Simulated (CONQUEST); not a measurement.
Re:

```xyz
4
Lattice="2.7608 0.0000 0.0000 0.0000 4.4582 0.0000 0.0000 0.0000 4.7818" Properties=species:S:1:pos:R:3 pbc="T T T"
Re    0.0000    3.3436    1.5939
Re    1.3804    3.3436    3.9849
Re    0.0000    1.1145    3.1879
Re    1.3804    1.1145    0.7970
```

| Item | Value |
| --- | --- |
| Program | CONQUEST 1.3 |
| Task | single point |
| Functional | PBE |
| Potentials or basis | PseudoDojo NC PBE, DZP, grid cutoff 120 Ha |
| k mesh | 10 × 6 × 6 |
| Occupations | fermi-dirac, width 0.05 eV |
| Spin | no spin polarisation |

On this cell: pressure 10.5 GPa; largest force 0.010 eV/Å; band gap on the k mesh none (metal or under the smearing width).

The same run follows on a disturbed copy (atoms moved at random, drawn with an rms of 0.05 Å):

```
Re
1.0
     2.76080    0.00000    0.00000
     0.00000    4.45820    0.00000
     0.00000    0.00000    4.78185
Re
4
Direct
  0.48320 0.76407 0.83260
  0.98320 0.76407 0.33260
  0.00069 0.24409 0.66492
  0.50069 0.24409 0.16492
```

What changes?

The energy (extrapolated to zero smearing) moves by +17.8 meV/atom; pressure 12.0 GPa; largest force 0.815 eV/Å; band gap on the k mesh none (metal or under the smearing width).

Forces in eV/Å, atoms in the order of the input:
```
Re   0.277 -0.763 -0.006
Re   0.277 -0.763 -0.006
Re  -0.278  0.766  0.008
Re  -0.278  0.766  0.008
```

Stress tensor (GPa, compression positive):
```
11.25 -1.24  1.02
-1.24 13.20  0.04
 1.02  0.04 11.56
```

Caveats: the box holds several primitive cells, so bands are folded and the points are those of the box's own zone; the basis of atomic orbitals isn't converged, which shifts pressures, moduli and gaps.

Timing: of two timed runs behind this (PBE single point), the shorter took 4.1 min of wall time and the longer 5.5 min, on one thread of Intel Xeon Platinum 8259CL (Skylake/Cascade Lake). Launch command: `Conquest`. The hosts were shared with other jobs.
